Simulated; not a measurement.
## Perturbing SrTiO₃

Base: a COD entry, whose atoms a relaxation with PBE at fixed cell left in place.

```xyz
5
Lattice="3.9050 0.0000 0.0000 0.0000 3.9050 0.0000 0.0000 0.0000 3.9050" Properties=species:S:1:pos:R:3 pbc="T T T"
Sr    0.0000    0.0000    0.0000
Ti    1.9525    1.9525    1.9525
O     0.0000    1.9525    1.9525
O     1.9525    0.0000    1.9525
O     1.9525    1.9525    0.0000
```

Sites (sets of like atoms) are named by element and the number of their first atom in this list.

Method: Kohn–Sham DFT, PBE, plane waves and PAW, scalar-relativistic, 420 eV cutoff, Γ-centred 8×8×8 k-points, Fermi–Dirac smearing 0.02 eV.

Question: Variant: z stretched by 1 %, ions relaxed. What happens to the gradients (10²¹ V/m²)?

Answer: 

```json
{"site": "Sr", "atoms": "1", "V_zz base": "0.00", "η base": "–", "V_zz variant": "0.13", "η variant": "0.00"}
{"site": "Ti", "atoms": "2", "V_zz base": "0.00", "η base": "–", "V_zz variant": "1.00", "η variant": "0.00"}
{"site": "O3", "atoms": "3, 4", "V_zz base": "1.30", "η base": "0.00", "V_zz variant": "1.26", "η variant": "0.26"}
{"site": "O5", "atoms": "5", "V_zz base": "1.30", "η base": "0.00", "V_zz variant": "1.67", "η variant": "0.00"}
```

The largest change of V_zz is on Ti, from 0.00 to 1.00. In per cent, |V_zz| changes by -3 to +28 on O (all sites that start above 0.5). Where |V_zz| stays above 0.1, η moves most on O3, from 0.00 to 0.26. The number of symmetry-distinct sites goes from 3 to 4.

For the base: This high-symmetry form of SrTiO3 is unstable when cold, to tilts of the octahedra. The symmetry of the cell holds that distortion back, wholly or in part, and it would change the field gradients, the more the larger the distortion.
For the variant: Without spin–orbit coupling (the program notes it for Sr) the gradients can shift by some per cent, and by up to a factor of two, as the program warns.

Of two timed runs behind this (inputs of 5 atoms), the shorter needed 3.4 s of wall time and the longer 5.6 s, on one thread of Intel Xeon 6975P-C (Granite Rapids). Launch command: `dft run input.yaml --threads 1 --pin off --max-ram 3072MiB --backend cpu --events-out ev --progress --plain --runs-dir out`. The hosts were shared, so the times are rough. The program was a development build.
